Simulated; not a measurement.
## How much does the functional matter for the cell of BaSi?

The starting cell is an entry of the Crystallography Open Database (1967):

```
Ba Si
1.0
     2.51400   -5.96450    0.00000
     2.51400    5.96450    0.00000
     0.00000    0.00000    4.13100
Ba Si
2 2
Direct
  0.86000 0.14000 0.25000
  0.14000 0.86000 0.75000
  0.56200 0.43800 0.25000
  0.43800 0.56200 0.75000
```

Atoms and cell were relaxed at zero pressure with plane-wave PAW DFT (one set of PAW datasets, made under PBE, for all functionals; 420 eV; 7×7×8 Γ-centred mesh, fermi-dirac occupations of width 0.100 eV; no spin polarisation, no spin-orbit coupling, no dispersion correction), keeping the symmetry (Cmcm, No. 63).

Question: Which functional gives the smallest cell, and how wide is the spread?

Answer: The relaxed conventional cells:

| functional | a (Å) | b (Å) | c (Å) | volume (Å³/atom) | formation energy (eV/atom) |
| --- | --- | --- | --- | --- | --- |
| LDA | 4.902 | 11.813 | 4.024 | 29.13 | -0.520 |
| PBEsol | 4.952 | 11.931 | 4.069 | 30.05 | -0.499 |
| PBE | 5.030 | 12.150 | 4.138 | 31.61 | -0.449 |
| the entry | 5.028 | 11.929 | 4.131 | 30.97 | – |

LDA gives the smallest volume and PBE the largest, 8.5 % more, the usual order, since LDA overbinds and PBE's gradient terms loosen the lattice. Against the entry's volume: LDA -6.0 %, PBEsol -3.0 %, PBE +2.1 %; PBE comes nearest. The formation energies span 0.07 eV an atom, lowest under LDA.

Caveats: each relaxation keeps the start's symmetry, so a distorted cell may lie lower; computed cells are at 0 K with fixed nuclei, while the entry holds thermal expansion, often some tenths of a per cent in volume and more in soft crystals; formation energies are at zero smearing against the elements' usual phases under the same functional, gases as free molecules, uncorrected.

Cost: 4 timed runs behind this (inputs of 4 atoms) needed 8.4 to 13 s of wall time each, on 2 threads of AMD EPYC 9R45 (Zen 5). Launch command: `dft run input.yaml --threads 2 --pin off --max-ram 5632MiB --backend cpu --events-out ev --progress --plain --runs-dir out`. The hosts were shared, so the times are rough. The program was a development build.
